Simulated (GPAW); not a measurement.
# NbCo2 (Fd-3m) in GPAW: further runs

One crystal, NbCo2, is run at these levels: PBEsol, PBEsol+D3, PBEsol+D3(BJ), PBEsol+D3(BJ)+ATM; tasks: relaxation of cell and atoms.

All numbers are computed with GPAW 26.7.0; they aren't measurements. Logs are shortened: lines on timing, memory, paths and dates and some standing lists are left out, and cuts for length are marked. The log counts tension as positive stress, the text compression.

### 1 The structure

Symmetry: Fd-3m, No. 227, cubic system. The conventional cell has a = 6.774 Å, b = 6.774 Å, c = 6.774 Å, α = 90.00°, β = 90.00°, γ = 90.00°. Nb (site symmetry -43m) is surrounded by 12 Co at 2.81 Å and 4 Nb at 2.93 Å. Co (site symmetry -3m) has 6 Co at 2.39 Å as nearest neighbours.

### 2 Relaxation of cell and atoms, PBEsol, collinear spin, ferromagnetic start

Contents of run.py:

```python
from ase import Atoms
from ase.filters import FrechetCellFilter
from ase.io import write
from ase.optimize import BFGS
from gpaw import GPAW, PW, setup_paths

setup_paths.insert(0, '.')

atoms = Atoms(['Nb', 'Nb', 'Co', 'Co', 'Co', 'Co'],
              cell=[[0.0, 3.387, 3.387],
                    [3.387, 0.0, 3.387],
                    [3.387, 3.387, 0.0]],
              scaled_positions=[[0.75, 0.75, 0.75],
                                [0.5, 0.5, 0.5],
                                [0.125, 0.625, 0.125],
                                [0.125, 0.125, 0.625],
                                [0.625, 0.125, 0.125],
                                [0.125, 0.125, 0.125]],
              pbc=True)
atoms.set_initial_magnetic_moments([0.0, 0.0, 2.0, 2.0, 2.0, 2.0])

calc = GPAW(mode=PW(600),
            xc='PBEsol',
            kpts={'size': (5, 5, 5), 'gamma': True},
            occupations={'name': 'fermi-dirac', 'width': 0.05},
            nbands=58,
            convergence={'density': 1e-05, 'forces': 0.0001},
            maxiter=150,
            txt='gpaw.txt')
atoms.calc = calc
opt = BFGS(FrechetCellFilter(atoms), trajectory='relax.traj', logfile='-')
done = opt.run(fmax=0.02, steps=60)
calc.write('gs.gpw')
write('result.traj', atoms)
print('Converged:', done)
print('Cell:', atoms.cell.cellpar().round(4))
print('Volume:', round(atoms.get_volume(), 4))
print(atoms.get_scaled_positions().round(5))
```

Potentials or basis: PAW data sets generated in the run's folder for this functional, pw.

On the command line:

```bash
$ gpaw-setup -f PBEsol Co Nb
$ OMP_NUM_THREADS=1 python run.py
```

gpaw.txt:

```text
__  _  _
 | _ |_)|_||  |
 |__||  | ||/\| - 26.7.0

Input parameters:
  mode=PW(ecut=600.0),
  convergence={'density': 1e-05, 'forces': 0.0001},
  kpts=MonkhorstPack(size=(5, 5, 5), gamma=True),
  maxiter=150,
  nbands=58,
  occupations=Occupations(name='fermi-dirac', width=0.05),
  xc=XC(name='PBEsol')

Diagonalizing LCAO Hamiltonian
Converting LCAO to pw mode

                    Nb

               Nb
        Co
           Co
            Co
       Co

Atoms  # Å, Bohr magnetons
|   | symbol |        x |        y |        z |    initial magnetic moments |
|---|--------|----------|----------|----------|-----------------------------|
| 0 |     Nb | 5.080500 | 5.080500 | 5.080500 | ( 0.0000,  0.0000,  0.0000) |
| 1 |     Nb | 3.387000 | 3.387000 | 3.387000 | ( 0.0000,  0.0000,  0.0000) |
| 2 |     Co | 2.540250 | 0.846750 | 2.540250 | ( 0.0000,  0.0000,  2.0000) |
| 3 |     Co | 2.540250 | 2.540250 | 0.846750 | ( 0.0000,  0.0000,  2.0000) |
| 4 |     Co | 0.846750 | 2.540250 | 2.540250 | ( 0.0000,  0.0000,  2.0000) |
| 5 |     Co | 0.846750 | 0.846750 | 0.846750 | ( 0.0000,  0.0000,  2.0000) |

Unit cell  # Å
| periodic |        x |        y |        z |  lengths |    angles |
|----------|----------|----------|----------|----------|-----------|
|      yes | 0.000000 | 3.387000 | 3.387000 | 4.789941 | 60.000000 |
|      yes | 3.387000 | 0.000000 | 3.387000 | 4.789941 | 60.000000 |
|      yes | 3.387000 | 3.387000 | 0.000000 | 4.789941 | 60.000000 |

Number of symmetries: 24
Symmetry operations  # r_c * U_cc + t_c -> r_c
|    | kind |            matrix            |
|----|------|------------------------------|
|  0 |  E   |  1, 0, 0,  0, 1, 0,  0, 0, 1 |
|  1 |  σ   |  1, 0, 0,  0, 0, 1,  0, 1, 0 |
|  2 |  σ   |  1, 0,-1,  0, 1,-1,  0, 0,-1 |
|  3 |  C3  |  1, 0,-1,  0, 0,-1,  0, 1,-1 |
|  4 |  C3  |  1,-1, 0,  0,-1, 1,  0,-1, 0 |
|  5 |  σ   |  1,-1, 0,  0,-1, 0,  0,-1, 1 |
|  6 |  σ   |  0, 1, 0,  1, 0, 0,  0, 0, 1 |
|  7 |  C3  |  0, 1, 0,  0, 0, 1,  1, 0, 0 |
|  8 |  C2  |  0, 1,-1,  1, 0,-1,  0, 0,-1 |
|  9 |  S4  |  0, 1,-1,  0, 0,-1,  1, 0,-1 |
| 10 |  C3  |  0, 0, 1,  1, 0, 0,  0, 1, 0 |
| 11 |  σ   |  0, 0, 1,  0, 1, 0,  1, 0, 0 |
| 12 |  S4  |  0, 0,-1,  1, 0,-1,  0, 1,-1 |
| 13 |  C3  |  0, 0,-1,  0, 1,-1,  1, 0,-1 |
| 14 |  S4  |  0,-1, 1,  1,-1, 0,  0,-1, 0 |
| 15 |  C2  |  0,-1, 1,  0,-1, 0,  1,-1, 0 |
| 16 |  C3  |  0,-1, 0,  1,-1, 0,  0,-1, 1 |
| 17 |  S4  |  0,-1, 0,  0,-1, 1,  1,-1, 0 |
| 18 |  S4  | -1, 1, 0, -1, 0, 1, -1, 0, 0 |
| 19 |  C3  | -1, 1, 0, -1, 0, 0, -1, 0, 1 |
| 20 |  C3  | -1, 0, 1, -1, 1, 0, -1, 0, 0 |
| 21 |  S4  | -1, 0, 1, -1, 0, 0, -1, 1, 0 |
| 22 |  σ   | -1, 0, 0, -1, 1, 0, -1, 0, 1 |
| 23 |  C2  | -1, 0, 0, -1, 0, 1, -1, 1, 0 |
[... 239 lines left out ...]
                    Nb

               Nb
        Co
           Co
            Co
       Co

Atoms  # Å, Bohr magnetons
|   | symbol |        x |        y |        z |    initial magnetic moments |
|---|--------|----------|----------|----------|-----------------------------|
| 0 |     Nb | 5.068099 | 5.068099 | 5.068099 | ( 0.0000,  0.0000, -0.0088) |
| 1 |     Nb | 3.378733 | 3.378733 | 3.378733 | ( 0.0000,  0.0000, -0.0088) |
| 2 |     Co | 2.534049 | 0.844683 | 2.534049 | ( 0.0000,  0.0000,  0.4440) |
| 3 |     Co | 2.534049 | 2.534049 | 0.844683 | ( 0.0000,  0.0000,  0.4440) |
| 4 |     Co | 0.844683 | 2.534049 | 2.534049 | ( 0.0000,  0.0000,  0.4440) |
| 5 |     Co | 0.844683 | 0.844683 | 0.844683 | ( 0.0000,  0.0000,  0.4440) |

Unit cell  # Å
| periodic |         x |         y |         z |  lengths |    angles |
|----------|-----------|-----------|-----------|----------|-----------|
|      yes | -0.000000 |  3.378733 |  3.378733 | 4.778249 | 60.000000 |
|      yes |  3.378733 | -0.000000 |  3.378733 | 4.778249 | 60.000000 |
|      yes |  3.378733 |  3.378733 | -0.000000 | 4.778249 | 60.000000 |

Number of symmetries: 24
Symmetry operations  # r_c * U_cc + t_c -> r_c
|    | kind |            matrix            |
|----|------|------------------------------|
|  0 |  E   |  1, 0, 0,  0, 1, 0,  0, 0, 1 |
|  1 |  σ   |  1, 0, 0,  0, 0, 1,  0, 1, 0 |
|  2 |  σ   |  1, 0,-1,  0, 1,-1,  0, 0,-1 |
|  3 |  C3  |  1, 0,-1,  0, 0,-1,  0, 1,-1 |
|  4 |  C3  |  1,-1, 0,  0,-1, 1,  0,-1, 0 |
|  5 |  σ   |  1,-1, 0,  0,-1, 0,  0,-1, 1 |
|  6 |  σ   |  0, 1, 0,  1, 0, 0,  0, 0, 1 |
|  7 |  C3  |  0, 1, 0,  0, 0, 1,  1, 0, 0 |
|  8 |  C2  |  0, 1,-1,  1, 0,-1,  0, 0,-1 |
|  9 |  S4  |  0, 1,-1,  0, 0,-1,  1, 0,-1 |
| 10 |  C3  |  0, 0, 1,  1, 0, 0,  0, 1, 0 |
| 11 |  σ   |  0, 0, 1,  0, 1, 0,  1, 0, 0 |
| 12 |  S4  |  0, 0,-1,  1, 0,-1,  0, 1,-1 |
| 13 |  C3  |  0, 0,-1,  0, 1,-1,  1, 0,-1 |
| 14 |  S4  |  0,-1, 1,  1,-1, 0,  0,-1, 0 |
| 15 |  C2  |  0,-1, 1,  0,-1, 0,  1,-1, 0 |
| 16 |  C3  |  0,-1, 0,  1,-1, 0,  0,-1, 1 |
| 17 |  S4  |  0,-1, 0,  0,-1, 1,  1,-1, 0 |
| 18 |  S4  | -1, 1, 0, -1, 0, 1, -1, 0, 0 |
| 19 |  C3  | -1, 1, 0, -1, 0, 0, -1, 0, 1 |
| 20 |  C3  | -1, 0, 1, -1, 1, 0, -1, 0, 0 |
| 21 |  S4  | -1, 0, 1, -1, 0, 0, -1, 1, 0 |
| 22 |  σ   | -1, 0, 0, -1, 1, 0, -1, 0, 1 |
| 23 |  C2  | -1, 0, 0, -1, 0, 1, -1, 1, 0 |
[... 230 lines left out ...]
                    Nb

               Nb
        Co
           Co
            Co
       Co

Atoms  # Å, Bohr magnetons
|   | symbol |        x |        y |        z |    initial magnetic moments |
|---|--------|----------|----------|----------|-----------------------------|
| 0 |     Nb | 4.979752 | 4.979752 | 4.979752 | ( 0.0000,  0.0000, -0.0076) |
| 1 |     Nb | 3.319835 | 3.319835 | 3.319835 | ( 0.0000,  0.0000, -0.0076) |
| 2 |     Co | 2.489875 | 0.829960 | 2.489875 | ( 0.0000,  0.0000,  0.4277) |
| 3 |     Co | 2.489875 | 2.489875 | 0.829960 | ( 0.0000,  0.0000,  0.4277) |
| 4 |     Co | 0.829960 | 2.489875 | 2.489875 | ( 0.0000,  0.0000,  0.4277) |
| 5 |     Co | 0.829960 | 0.829960 | 0.829960 | ( 0.0000,  0.0000,  0.4277) |

Unit cell  # Å
| periodic |         x |         y |        z |  lengths |    angles |
|----------|-----------|-----------|----------|----------|-----------|
|      yes | -0.000000 |  3.319835 | 3.319835 | 4.694955 | 60.000000 |
|      yes |  3.319835 | -0.000000 | 3.319835 | 4.694955 | 60.000000 |
|      yes |  3.319835 |  3.319835 | 0.000000 | 4.694955 | 60.000000 |

Number of symmetries: 24
Symmetry operations  # r_c * U_cc + t_c -> r_c
|    | kind |            matrix            |
|----|------|------------------------------|
|  0 |  E   |  1, 0, 0,  0, 1, 0,  0, 0, 1 |
|  1 |  σ   |  1, 0, 0,  0, 0, 1,  0, 1, 0 |
|  2 |  σ   |  1, 0,-1,  0, 1,-1,  0, 0,-1 |
|  3 |  C3  |  1, 0,-1,  0, 0,-1,  0, 1,-1 |
|  4 |  C3  |  1,-1, 0,  0,-1, 1,  0,-1, 0 |
|  5 |  σ   |  1,-1, 0,  0,-1, 0,  0,-1, 1 |
|  6 |  σ   |  0, 1, 0,  1, 0, 0,  0, 0, 1 |
|  7 |  C3  |  0, 1, 0,  0, 0, 1,  1, 0, 0 |
|  8 |  C2  |  0, 1,-1,  1, 0,-1,  0, 0,-1 |
|  9 |  S4  |  0, 1,-1,  0, 0,-1,  1, 0,-1 |
| 10 |  C3  |  0, 0, 1,  1, 0, 0,  0, 1, 0 |
| 11 |  σ   |  0, 0, 1,  0, 1, 0,  1, 0, 0 |
| 12 |  S4  |  0, 0,-1,  1, 0,-1,  0, 1,-1 |
| 13 |  C3  |  0, 0,-1,  0, 1,-1,  1, 0,-1 |
| 14 |  S4  |  0,-1, 1,  1,-1, 0,  0,-1, 0 |
| 15 |  C2  |  0,-1, 1,  0,-1, 0,  1,-1, 0 |
| 16 |  C3  |  0,-1, 0,  1,-1, 0,  0,-1, 1 |
| 17 |  S4  |  0,-1, 0,  0,-1, 1,  1,-1, 0 |
| 18 |  S4  | -1, 1, 0, -1, 0, 1, -1, 0, 0 |
| 19 |  C3  | -1, 1, 0, -1, 0, 0, -1, 0, 1 |
| 20 |  C3  | -1, 0, 1, -1, 1, 0, -1, 0, 0 |
| 21 |  S4  | -1, 0, 1, -1, 0, 0, -1, 1, 0 |
| 22 |  σ   | -1, 0, 0, -1, 1, 0, -1, 0, 1 |
| 23 |  C2  | -1, 0, 0, -1, 0, 1, -1, 1, 0 |
[... 232 lines left out ...]
                    Nb

               Nb
        Co
           Co
            Co
       Co

Atoms  # Å, Bohr magnetons
|   | symbol |        x |        y |        z |    initial magnetic moments |
|---|--------|----------|----------|----------|-----------------------------|
| 0 |     Nb | 4.986719 | 4.986719 | 4.986719 | ( 0.0000,  0.0000, -0.0023) |
| 1 |     Nb | 3.324480 | 3.324480 | 3.324480 | ( 0.0000,  0.0000, -0.0023) |
| 2 |     Co | 2.493359 | 0.831121 | 2.493359 | ( 0.0000,  0.0000,  0.3094) |
| 3 |     Co | 2.493359 | 2.493359 | 0.831121 | ( 0.0000,  0.0000,  0.3094) |
| 4 |     Co | 0.831121 | 2.493359 | 2.493359 | ( 0.0000,  0.0000,  0.3094) |
| 5 |     Co | 0.831121 | 0.831121 | 0.831121 | ( 0.0000,  0.0000,  0.3094) |

Unit cell  # Å
| periodic |         x |         y |         z |  lengths |    angles |
|----------|-----------|-----------|-----------|----------|-----------|
|      yes | -0.000000 |  3.324480 |  3.324480 | 4.701524 | 60.000000 |
|      yes |  3.324480 | -0.000000 |  3.324480 | 4.701524 | 60.000000 |
|      yes |  3.324480 |  3.324480 | -0.000000 | 4.701524 | 60.000000 |

Number of symmetries: 24
Symmetry operations  # r_c * U_cc + t_c -> r_c
|    | kind |            matrix            |
|----|------|------------------------------|
|  0 |  E   |  1, 0, 0,  0, 1, 0,  0, 0, 1 |
|  1 |  σ   |  1, 0, 0,  0, 0, 1,  0, 1, 0 |
|  2 |  σ   |  1, 0,-1,  0, 1,-1,  0, 0,-1 |
|  3 |  C3  |  1, 0,-1,  0, 0,-1,  0, 1,-1 |
|  4 |  C3  |  1,-1, 0,  0,-1, 1,  0,-1, 0 |
|  5 |  σ   |  1,-1, 0,  0,-1, 0,  0,-1, 1 |
|  6 |  σ   |  0, 1, 0,  1, 0, 0,  0, 0, 1 |
|  7 |  C3  |  0, 1, 0,  0, 0, 1,  1, 0, 0 |
|  8 |  C2  |  0, 1,-1,  1, 0,-1,  0, 0,-1 |
|  9 |  S4  |  0, 1,-1,  0, 0,-1,  1, 0,-1 |
| 10 |  C3  |  0, 0, 1,  1, 0, 0,  0, 1, 0 |
| 11 |  σ   |  0, 0, 1,  0, 1, 0,  1, 0, 0 |
| 12 |  S4  |  0, 0,-1,  1, 0,-1,  0, 1,-1 |
| 13 |  C3  |  0, 0,-1,  0, 1,-1,  1, 0,-1 |
| 14 |  S4  |  0,-1, 1,  1,-1, 0,  0,-1, 0 |
| 15 |  C2  |  0,-1, 1,  0,-1, 0,  1,-1, 0 |
| 16 |  C3  |  0,-1, 0,  1,-1, 0,  0,-1, 1 |
| 17 |  S4  |  0,-1, 0,  0,-1, 1,  1,-1, 0 |
| 18 |  S4  | -1, 1, 0, -1, 0, 1, -1, 0, 0 |
| 19 |  C3  | -1, 1, 0, -1, 0, 0, -1, 0, 1 |
| 20 |  C3  | -1, 0, 1, -1, 1, 0, -1, 0, 0 |
| 21 |  S4  | -1, 0, 1, -1, 0, 0, -1, 1, 0 |
| 22 |  σ   | -1, 0, 0, -1, 1, 0, -1, 0, 1 |
| 23 |  C2  | -1, 0, 0, -1, 0, 1, -1, 1, 0 |
[... 206 lines left out ...]
No gap
No difference between direct/indirect transitions

Stress tensor  # eV/Ang^3
|         x |         y |         z |
|-----------|-----------|-----------|
|  0.000430 | -0.000000 | -0.000000 |
| -0.000000 |  0.000430 |  0.000000 |
| -0.000000 |  0.000000 |  0.000430 |

Forces  # eV/Ang
|        x |        y |        z |
|----------|----------|----------|
| -0.00000 | -0.00000 | -0.00000 |  # Nb   0
|  0.00000 | -0.00000 |  0.00000 |  # Nb   1
|  0.00003 | -0.00003 |  0.00003 |  # Co   2
|  0.00003 |  0.00003 | -0.00003 |  # Co   3
| -0.00003 |  0.00003 |  0.00003 |  # Co   4
| -0.00003 | -0.00003 | -0.00003 |  # Co   5

# Writing to gs.gpw (mode='')
```

It took 9.4 min on 1 thread of Arm Neoverse V1, shared host; peak memory 0.36 GiB.

What came out:

| Quantity | Value |
| --- | --- |
| Free energy | -59.2791 eV |
| Relaxed volume | 12.25 Å³/atom |
| Relaxed cell | a = 4.702 Å, b = 4.702 Å, c = 4.702 Å, α = 60.00°, β = 60.00°, γ = 60.00° |
| Space group after relaxing (to 0.05 Å) | Fd-3m (No. 227) |
| Energy gained by relaxing | 25.5 meV/atom |
| Ionic steps | 4 |
| Pressure after relaxing | -0.1 GPa |
| Band gap on the k mesh | none (metal or under the smearing width) |
| Net moment | 1.27 μB per cell |
| Site moments | Nb -0.00; Co +0.32 μB |

Step by step:
| step | energy change (eV) | largest force (eV/Å) | pressure (GPa) | volume (Å³) |
| --- | --- | --- | --- | --- |
| 1 | 0.0000 | 0.0000 | -12.70 | 77.71 |
| 2 | -0.0390 | 0.0000 | -11.23 | 77.14 |
| 3 | -0.1504 | 0.0001 | 1.02 | 73.18 |
| 4 | -0.1529 | 0.0001 | -0.07 | 73.49 |

Final structure:
```xyz
6
Lattice="0.0000 3.3245 3.3245 3.3245 0.0000 3.3245 3.3245 3.3245 0.0000" Properties=species:S:1:pos:R:3 pbc="T T T"
Nb    4.9867    4.9867    4.9867
Nb    3.3245    3.3245    3.3245
Co    2.4934    0.8311    2.4934
Co    2.4934    2.4934    0.8311
Co    0.8311    2.4934    2.4934
Co    0.8311    0.8311    0.8311
```

Levels at points of the mesh, in eV from the Fermi level:
Spin up:
| k point | band 29 | band 30 | band 31 | band 32 | band 33 | band 34 | band 35 | band 36 |
| --- | --- | --- | --- | --- | --- | --- | --- | --- |
| (0.00, 0.00, 0.00) | -0.85 | -0.85 | -0.85 | 0.57 | 0.57 | 0.57 | 0.73 | 0.73 |
Spin down:
```
           k point  band 27  band 28  band 29  band 30  band 31  band 32  band 33  band 34  band 35  band 36
(0.00, 0.00, 0.00)    -0.65    -0.65    -0.51    -0.51    -0.51     0.89     0.89     0.89     0.94     0.94
```

Caveat: each step starts from the last one's moments, so a moment once lost doesn't come back; the real-space grid changes only in steps as the cell moves.

(Continued in part 2 of 2.)
